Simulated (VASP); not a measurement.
Gd3TlC:

```
CELL_PARAMETERS angstrom
4.96837 0.00000 0.00000
0.00000 4.96837 0.00000
0.00000 0.00000 4.96837
ATOMIC_POSITIONS crystal
Tl 0.50000 0.50000 0.50000
Gd 0.00000 0.00000 0.50000
Gd 0.00000 0.50000 0.00000
Gd 0.50000 0.00000 0.00000
C 0.00000 0.00000 0.00000
```

The cell comes from a database or a generator and needn't be the stable form of this composition.

Base run:

```yaml
Program: VASP 6.6.1
Functional: PBE
Potentials_or_basis: VASP PAW PBE potentials, release 64 (Tl, Gd, C)
Cutoff: 500 eV
k_mesh: 6 × 6 × 6
Occupations: gaussian, width 0.02 eV
Spin: collinear spin, ferromagnetic start
Starting_moments: "[0.0, 7.0, 7.0, 7.0, 0.0] μB"
```

Its results: pressure -1.2 GPa; net moment 21.20 μB per cell; site moments Tl -0.06; Gd +6.83; C -0.11 μB.

**Question.** The run is repeated on the same cell with these changes: further incar settings from ALGO = Normal; EDIFF = 1.00e-06 to ALGO = Normal; EDIFF = 1e-06; NBANDS = 42. What comes out?

**Answer.** Pressure 0.5 GPa; net moment 21.26 μB per cell; site moments Tl -0.07; Gd +6.82; C -0.11 μB.

Time and hardware: of two timed runs behind this (PBE single point; inputs of 5 atoms), the shorter took 7.8 min of wall time and the longer 13 min, on one MPI rank of Intel Xeon 6975P-C (Granite Rapids). Launch command of the longer: `mpirun -np 1 vasp_std > vasp.out`. The hosts were shared with other jobs, which can slow a run.
